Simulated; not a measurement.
# Te2Mo (P6_3/mmc): settings compared, part 2 of 2

### 4 Single point, PBE

Contents of input.yaml:

```yaml
crystal:
  lattice:
    - [3.5182, 0.0, 0.0]
    - [-1.7591, 3.0468505756, 0.0]
    - [0.0, 0.0, 13.9736]
  atoms:
    - { symbol: Te, position: [0.6666666667, 0.3333333333, 0.379] }
    - { symbol: Te, position: [0.3333333333, 0.6666666667, 0.879] }
    - { symbol: Te, position: [0.6666666667, 0.3333333333, 0.121] }
    - { symbol: Te, position: [0.3333333333, 0.6666666667, 0.621] }
    - { symbol: Mo, position: [0.6666666667, 0.3333333333, 0.75] }
    - { symbol: Mo, position: [0.3333333333, 0.6666666667, 0.25] }
hamiltonian:
  xc: pbe
  pseudopotentials: { kind: paw }
kpoints:
  mp_grid: { grid: [9, 9, 2] }
scf:
  occupations: { method: fermi_dirac, width: 0.05 }
basis:
  ecutwfc: "800 eV"
output:
  forces: true
  stress: true
  eigenvalues: true
```

Potentials or basis: built-in PAW.

Command:

```
$ dft run input.yaml --threads 2 --pin off --max-ram 5120MiB --backend cpu --events-out ev --progress --plain --runs-dir out
```

The log of the run:

```text
Warning: RAYON_NUM_THREADS=2 ignored (pool sized by the plan → 2); use --threads N
Engine: dft, aarch64-unknown-linux-gnu
Pseudopotentials: kind: paw
Pseudopotential: Te, paw, valence charge 16, recommended cutoff 420 eV (normal), Te.paw
Pseudopotential: Mo, paw, valence charge 14, recommended cutoff 420 eV (normal), Mo.paw
Functional definition: PBE
  parameter kappa = 0.804
  parameter beta = 0.06672455060314922
  exchange = pbe_x(kappa = kappa, mu = beta*pi^2/3)
  correlation = pbe_c(beta = beta)
Crystal: 6 atoms, lattice volume = 149.789 Å³
Basis set: ecut = 800 eV, 7655 PW (Γ), exchange–correlation on 72×72×270 points (8 copies of the dense FFT grid, shifted against one another)
Bands: 56, of which v1, the nominal top of the filled ones, is band 46 counted from 1 (45 counted from 0)
Symmetry: 24 space group operations
Space group: P63/mmc (ITA 194), of the structure as read, at distance tolerance 5.3e-5 Å
k-points: 24 of 162
Non-local potential: Te, projectors of the file, l = 0: 2, l = 1: 2, l = 2: 2, l = 3: 2
Non-local potential: Mo, projectors of the file, l = 0: 3, l = 1: 2, l = 2: 2, l = 3: 1
PAW form: soft (Blöchl's): semilocal exchange-correlation on the pseudo side does not see the compensation charge
PAW one-centre angular grid: Te, 590 points (default); XC on 64 Gauss nodes
PAW one-centre angular grid: Mo, 590 points (default); XC on 64 Gauss nodes
Initial density: superposition of atomic densities (neutral atoms: chi_scale 0, normalization atom), corrected by the library's trained network
Initial wavefunctions: pseudopotential atomic-orbital guess
[... 16 lines left out ...]
E sigma→0 (E₀):  -37833.401261 eV
Entropy (-TS):   -0.000026 eV (-0.004 meV/atom)
Fermi energy:    12.846803 eV
--- Per-component energies (eV) ---
  E_band       = -1144.171877
  E_kinetic    = 1609.956079
  E_local      = -7394.359259  (includes V_loc(G=0)·N_el)
  E_nonlocal   = -952.694249
  E_hartree    = 4140.469171
  E_xc         = -866.159388
  E_vxc        = -877.464952  (∫ρ·V_xc dr)
  E_paw        = -25053.992067  (= ΣΔE_a)
  E_vpaw       = -1810.551496  (= ΣTr[D̂ρ^β])
  E_aug_tail   = 0.000081  (compensation charges beyond the density's cutoff)
  E_ewald      = -9316.621616
  E_smearing   = -0.000026  (= −TS)
  E_closure    = -0.000000  (closes the sum)
  Σ components = -37833.401274   (vs F -37833.401274, Δ=0.00e0)
--- Forces (eV/Å), atoms counted from 1 ---
  atom   1  Te    -0.00000000    -0.00000000     0.17345358
  atom   2  Te     0.00000000     0.00000000     0.17345358
  atom   3  Te    -0.00000000    -0.00000000    -0.17345358
  atom   4  Te     0.00000000     0.00000000    -0.17345358
  atom   5  Mo     0.00000000    -0.00000000     0.00000000
  atom   6  Mo     0.00000000     0.00000000     0.00000000
  max |Σ_I F_I| component: 8.10e-18 eV/Å
--- Stress (GPa, compression-positive) ---
        2.693274      -0.000000       0.000000
       -0.000000       2.693274       0.000000
        0.000000       0.000000       3.373770
  P = ⅓ Tr σ = 2.9201 GPa (29.201 kbar)
--- Band table (eV; the first three rows and the last of 24) ---
  k-point 0: bands = ["-48.3378", "-48.3378", "-24.2357", "-24.2357", "-24.2354", "-24.2354", "-24.2242", "-24.2242", "-24.2240", "-24.2240", "-24.1703", "-24.1703", "-24.1688", "-24.1688", "-24.1595", "-24.1595", "-24.1581", "-24.1581", "-24.1490", "-24.1476", "-24.1400", "-24.1385", "-22.5004", "-22.5004", "-22.3533", "-22.3533", "-22.3532", "-22.3532", "-0.5628", "-0.2394", "0.2912", "0.7975", "6.5870", "7.8884", "9.3689", "10.6479", "10.6479", "10.6635", "10.6635", "11.4268", "11.4282", "11.4282", "11.4637", "11.4637", "12.1533", "12.4778", "15.3791", "15.3791", "15.5119", "15.5119", "15.6033", "15.6033", "15.8583", "15.8583", "18.1882"]
  k-point 1: bands = ["-48.3378", "-48.3378", "-24.2356", "-24.2356", "-24.2356", "-24.2356", "-24.2241", "-24.2241", "-24.2241", "-24.2241", "-24.1696", "-24.1696", "-24.1696", "-24.1696", "-24.1587", "-24.1587", "-24.1587", "-24.1587", "-24.1484", "-24.1484", "-24.1392", "-24.1392", "-22.5004", "-22.5004", "-22.3532", "-22.3532", "-22.3532", "-22.3532", "-0.4393", "-0.4393", "0.5790", "0.5790", "7.0872", "7.0872", "10.4487", "10.4487", "10.6555", "10.6555", "10.6555", "10.6555", "11.4461", "11.4461", "11.4461", "11.4461", "12.3963", "12.3963", "15.4167", "15.4167", "15.4167", "15.4167", "15.7590", "15.7590", "15.7590", "15.7590", "18.5135"]
  k-point 2: bands = ["-48.3367", "-48.3367", "-24.2345", "-24.2342", "-24.2330", "-24.2326", "-24.2262", "-24.2259", "-24.2217", "-24.2215", "-24.1714", "-24.1708", "-24.1698", "-24.1695", "-24.1628", "-24.1615", "-24.1598", "-24.1583", "-24.1478", "-24.1466", "-24.1385", "-24.1372", "-22.4922", "-22.4922", "-22.3699", "-22.3699", "-22.3563", "-22.3563", "-0.3889", "-0.0682", "0.4200", "0.9098", "6.7794", "8.0696", "9.2785", "10.2605", "10.2973", "10.7838", "10.8108", "10.8536", "11.1998", "11.2477", "11.4065", "11.4700", "12.2913", "12.3662", "14.8751", "14.8905", "14.9102", "15.0073", "15.2152", "15.4598", "15.5312", "15.7028", "18.8051"]
  k-point 23: bands = ["-48.3274", "-48.3274", "-24.2400", "-24.2400", "-24.2179", "-24.2179", "-24.2121", "-24.2121", "-24.2116", "-24.2116", "-24.1891", "-24.1891", "-24.1772", "-24.1772", "-24.1646", "-24.1646", "-24.1645", "-24.1645", "-24.1411", "-24.1411", "-24.1266", "-24.1266", "-22.4687", "-22.4687", "-22.4255", "-22.4255", "-22.4225", "-22.4225", "1.9549", "1.9549", "2.1598", "2.1598", "7.6911", "7.6911", "7.8299", "7.8299", "8.4526", "8.4526", "8.8527", "8.8527", "9.7365", "9.7365", "10.4830", "10.4830", "12.2661", "12.2661", "13.4572", "13.4572", "14.1036", "14.1036", "14.8579", "14.8579", "16.1104", "16.1104", "17.4589"]
```

It took 12 s on 2 threads of Arm Neoverse V1, shared host; peak memory 0.84 GiB.

What came out:

- Free energy: -37833.4013 eV
- Pressure: 2.9 GPa
- Largest force: 0.173 eV/Å
- Band gap on the k mesh: 0.78 eV, indirect (least direct gap 1.04 eV)

Forces in eV/Å, atoms in the order of the input:
```
Te   0.000  0.000  0.173
Te   0.000  0.000  0.173
Te   0.000  0.000 -0.173
Te   0.000  0.000 -0.173
Mo   0.000  0.000  0.000
Mo   0.000  0.000  0.000
```

Caveat: odd divisions of the mesh miss points on the zone boundary, where band edges often lie, so the gap on the mesh can be too wide; spin-orbit coupling is left out, which moves the levels of the heavy elements; this functional lacks dispersion, which binds the layers, so the pressure and a relaxed spacing across them are unreliable.

### 5 Summary

| task | level | cell | cutoff (eV) | gap on the mesh (eV) | pressure (GPa) | relaxed volume (Å³/atom) |
| --- | --- | --- | --- | --- | --- | --- |
| relaxation of cell and atoms | exchange-only PBE | relaxed | 420 | 0.72 | 0.0 | 41.80 |
| relaxation of cell and atoms | revPBE | relaxed | 420 | 1.03 | 0.0 | 36.58 |
| single point | PBE | as given | 800 | 0.78 | 2.9 | - |

Alike in all rows: potentials or basis built-in PAW; no spin polarisation; k mesh 9 × 9 × 2; smearing fermi-dirac 0.05 eV.

Caveats: odd divisions of the mesh miss points on the zone boundary, where band edges often lie, so the gap on the mesh can be too wide; spin-orbit coupling is left out, which moves the levels of the heavy elements; the volume moved by over 15 % (some runs); the plane-wave basis is chosen anew once the cell has moved, so the energies of steps on either side of that aren't comparable (some runs); the PAW data sets come from PBE, with cores solved anew for the run's functional, which leaves a small shift of forces and pressure (some runs); the volume moved by +67 % from the deposited cell, more than functionals usually miss (some runs); this functional lacks dispersion, which binds the layers, so the pressure and a relaxed spacing across them are unreliable, and here the layers came unbound (some runs).

Absolute energies hang on the potentials; compare differences alone.

### 6 Against experiment

Step 4. The gap isn't set beside the deposited one, since this odd mesh misses points on the zone boundary.
